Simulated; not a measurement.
Calculated gradients around a point defect for SiO2 with hydrogen replacing O

Defect: hydrogen replacing O, cell charge +1, 36 atoms; a supercell of SiO2 (quartz type, P3_221) built from a computed structure from the Materials Project (it need not be an observed phase), with the ions relaxed around the defect (PBE).

```
Si H O
1.0
    -7.37484    4.25786    5.43163
     7.37484   -4.25786    5.43163
     2.45828    4.25786   -5.43163
Si H O
12 1 23
Direct
  0.38966 0.16061 0.23127
  0.89877 0.66453 0.24014
  0.89655 0.16421 0.72537
  0.40036 0.66685 0.73106
  0.26787 0.27113 0.54138
  0.75628 0.76313 0.52288
  0.76851 0.26476 0.02846
  0.27032 0.76590 0.03193
  0.32643 0.56020 0.22656
  0.83276 0.06339 0.22653
  0.84441 0.58136 0.75552
  0.34006 0.06913 0.73365
  0.64213 0.35191 0.45970
  0.13829 0.84521 0.44202
  0.13649 0.33968 0.92381
  0.63993 0.84144 0.92488
  0.86235 0.72878 0.71222
  0.37742 0.23828 0.72495
  0.36990 0.73400 0.22304
  0.87520 0.23535 0.22044
  0.32776 0.26040 0.35890
  0.81041 0.74370 0.33845
  0.81724 0.25159 0.83863
  0.31991 0.75262 0.84485
  0.51931 0.58789 0.33332
  0.02799 0.09352 0.33707
  0.02653 0.59734 0.83579
  0.52776 0.09048 0.83182
  0.35077 0.49084 0.73128
  0.84457 0.98514 0.71960
  0.84644 0.48324 0.22607
  0.35744 0.99166 0.23281
  0.28628 0.58089 0.42596
  0.78938 0.08437 0.42381
  0.79195 0.58337 0.93482
  0.32257 0.11313 0.96100
```

Sites (sets of like atoms) are named by element and the number of their first atom in this list.

The defect sits at fractional position (0.6421, 0.3519, 0.4597).

Level of theory: DFT, PBE, plane waves and PAW, scalar-relativistic, 420 eV cutoff, Γ-centred 3×3×4 k-points, Fermi–Dirac smearing 0.01 eV, cell charge +1.

C_Q = eQV_zz/h, which is 24.18 MHz for Q = 1 b and V_zz = 10²¹ V/m²; η = (V_xx − V_yy)/V_zz.

Moments used: Q(2H) = 2.858 mb; Q(17O) = -25.58 mb. A dash for C_Q marks nuclei without such a moment.

The last gradient column comes from a run on the pure host: its own cell of 9 atoms at the same lattice, PBE, 6×6×5 k-points, ions relaxed with PBE. Small differences can come from the two k-meshes.

Task: List the sites by distance from the defect with their parameters.

Result: The run is not spin-polarised.

```csv
site,atoms alike,distance (Å),V_zz (10²¹ V/m²),η,C_Q (MHz),V_zz (η) in the pure host
H,1,0.00,1.54,0.10,0.107,O 9.39 (0.24)
Si11,1,1.65,5.86,0.23,–,0.70 (0.50)
Si1,1,1.70,6.95,0.26,–,0.70 (0.50)
O35,1,2.49,9.46,0.24,-5.85,9.39 (0.24)
O36,1,2.57,9.80,0.31,-6.06,9.39 (0.24)
O21,1,2.57,9.30,0.09,-5.75,9.39 (0.24)
Si4,1,5.04,0.75,0.37,–,0.70 (0.50)
O26,1,5.11,9.33,0.24,-5.77,9.39 (0.24)
```

The nearest sites are listed, then the nearest (where missing) and the farthest of each element: 8 of 36 sites, with |V_zz| up to 9.88 on the others.

Against the pure host, among the host's own atoms, the gradient tensor moves most on Si1 at 1.70 Å, by 6.79 along its most changed direction (V_zz from 0.70 to 6.95, now along another axis); on O26, the farthest listed (5.11 Å), it moves by 0.55. On Si11 and Si1 the largest value lies along another axis than in the host, so the two V_zz can't be compared directly.

The impurity has 2 Si at 1.65–1.70 Å, angle 148°.

The defect repeats with the cell of 36 atoms, so it feels its images. Si4 and O26 lie about as near to a second image as to the first, so V_zz and η there (zeros too) aren't those beside a lone defect. A uniform background compensates the cell's charge.

Run times: of two timed runs behind this (inputs of 9 to 36 atoms), the shorter took 46 s of wall time and the longer 6.5 min, on one thread of Arm Neoverse V1 or Intel Xeon Platinum 8559C (Emerald Rapids). Launch command: `dft run input.yaml --threads 1 --pin off --max-ram 3072MiB --backend cpu --events-out ev --progress --plain --runs-dir out`. The machines were shared with other jobs. The program was a development build.
